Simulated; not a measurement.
The system is HfPbO3.

```
CELL_PARAMETERS angstrom
4.15548 0.00000 0.00000
0.00000 4.15548 0.00000
0.00000 0.00000 4.15548
ATOMIC_POSITIONS crystal
Pb 0.00000 0.00000 0.00000
Hf 0.50000 0.50000 0.50000
O 0.50000 0.50000 0.00000
O 0.50000 0.00000 0.50000
O 0.00000 0.50000 0.50000
```

The cell comes from a database or a generator and needn't be the stable form of this composition.

| Quantity | Value |
| --- | --- |
| Program | unnamed code |
| Task | relaxation of cell and atoms |
| Functional | PBEsol |
| Potentials or basis | built-in PAW |
| Cutoff | 420 eV (not typed: the program's choice for these potentials) |
| k mesh | 7 × 7 × 7 |
| Occupations | fermi-dirac, width 0.05 eV |
| Spin | no spin polarisation |

At the start: volume 14.35 Å³/atom.

Question: Where does the relaxation end?

Answer: It ends after 7 steps and the volume is 13.98 Å³/atom (-2.6 %); space group Pm-3m (No. 221, to 0.05 Å).

Step by step:
```
step  energy change (eV)  largest force (eV/Å)  volume (Å³)
   1              0.0000                0.0000        71.76
   2             -0.0293                0.0000        69.05
   3             -0.0323                0.0000        69.97
   4             -0.0324                0.0000        69.94
   5             -0.0266                0.0000        69.94
   6             -0.0268                0.0000        69.88
   7             -0.0266                0.0000        69.88
```

Final structure:
```
Pb Hf O
1.0
     4.11885    0.00000    0.00000
     0.00000    4.11885    0.00000
     0.00000    0.00000    4.11885
Pb Hf O
1 1 3
Direct
  0.00000 0.00000 0.00000
  0.50000 0.50000 0.50000
  0.50000 0.50000 0.00000
  0.50000 0.00000 0.50000
  0.00000 0.50000 0.50000
```

Caveat: the plane-wave basis is chosen anew once the cell has moved, so the energies of steps on either side of that aren't comparable; the pressure holds a Pulay correction of +0.6 GPa for the finite cutoff; the PAW data sets come from PBE, with cores solved anew for the run's functional, which leaves a small shift of forces and pressure.

Timing: the PBEsol cell relaxation behind this (5 atoms in its input) took 15 s of wall time on 2 threads of Arm Neoverse V1, with a peak memory of 0.4 GiB. Launch command: `dft run input.yaml --threads 2 --pin off --max-ram 5632MiB --backend cpu --events-out ev --progress --plain --runs-dir out`. The host was shared, and the program was a development build.
